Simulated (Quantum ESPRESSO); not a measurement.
Sr3SnO under changes of volume

One of the cells (26.844 Å³/atom); the others are scaled copies at fixed shape and fractional positions:

```
Sn Sr O
1.0
     5.12000    0.00000    0.00000
     0.00000    5.12000    0.00000
     0.00000    0.00000    5.12000
Sn Sr O
1 3 1
Cartesian
  0.0000 0.0000 0.0000
  2.5600 2.5600 0.0000
  2.5600 0.0000 2.5600
  0.0000 2.5600 2.5600
  2.5600 2.5600 2.5600
```

```yaml
Program: Quantum ESPRESSO 7.5
Functional: RPBE
Dispersion: D3(BJ)
Potentials_or_basis: PseudoDojo 0.4.1 SR PBE standard
Cutoff: 1143 eV
Density_cutoff: 4572 eV
k_mesh: 5 × 5 × 5
Occupations: fermi-dirac, width 0.05 eV
Spin: no spin polarisation
```

| volume (Å³/atom) | energy over the lowest point (meV/atom) | pressure (GPa) |
| --- | --- | --- |
| 25.233 | 0.00 | -11.8 |
| 25.770 | 40.61 | -12.5 |
| 26.307 | ? | ? |
| 26.844 | 128.20 | -13.6 |
| 27.380 | 174.53 | -14.0 |
| 27.917 | 222.20 | -14.4 |
| 28.454 | 270.93 | -14.7 |

**Question.** What does the run at 26.307 Å³/atom give?

**Answer.** Energy over the lowest point 83.45 meV/atom; pressure -13.1 GPa.

Worked out: A Birch-Murnaghan fit of order 3 (a polynomial in V^(-2/3)) to the other rows has no minimum within the range. It gives 83.45 meV/atom at 26.307 Å³/atom, against the run's 83.45, and -dE/dV = -13.1 GPa, against -13.1.

Energies are extrapolated to zero smearing.

Caveats: the potentials were made for another functional, which shifts forces and pressure; pairwise dispersion overbinds metals, which lowers pressure and volume.

Time and hardware: 7 timed runs behind this (RPBE+D3(BJ) single point; inputs of 5 atoms) needed 51 to 57 s of wall time each (median 53 s), on one thread of Arm Neoverse V2. Launch command: `OMP_NUM_THREADS=1 pw.x -in pw.in > pw.out`. The hosts were shared with other jobs.
